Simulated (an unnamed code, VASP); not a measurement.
ZrS in VASP and in the unnamed code

```
CELL_PARAMETERS angstrom
0.00000 2.62500 2.62500
2.62500 0.00000 2.62500
2.62500 2.62500 0.00000
ATOMIC_POSITIONS crystal
Zr 0.00000 0.00000 0.00000
S 0.50000 0.50000 0.50000
```

Alike in both runs: task relaxation of cell and atoms; functional PBE; k mesh 8 × 8 × 8; occupations fermi-dirac, width 0.02 eV; no spin polarisation.

|  | VASP | unnamed code |
| --- | --- | --- |
| version | VASP 6.6.1 | unnamed code |
| potentials or method | VASP PAW PBE potentials, release 64 (Zr_sv, S), cutoff 600 eV | all-electron LAPW, scalar-relativistic |

```csv
,VASP,unnamed code,unnamed code less VASP
relaxed volume (Å³/atom),17.85,17.85,-0.001
relaxed cell length with the largest relative difference (Å),3.696,3.696,-0.0001
energy change over the relaxation (meV/atom),-1,-1,0.0
```

The unnamed code ran all-electron here, so the differences hold the error of VASP's frozen core and of both bases.

Cost of the runs:

- unnamed code: 6 s of wall time on 1 thread of an AMD EPYC 9R45 (Zen 5), started by `dft run input.yaml --threads 1 --pin off --max-ram 2048MiB --backend cpu --events-out ev --progress --plain --runs-dir out`.

Each run was timed once on a shared host, so it is rough. The unnamed code's time covers its whole relaxation, of 4 steps. The unnamed code was a development build. These times show the scale of the cost.
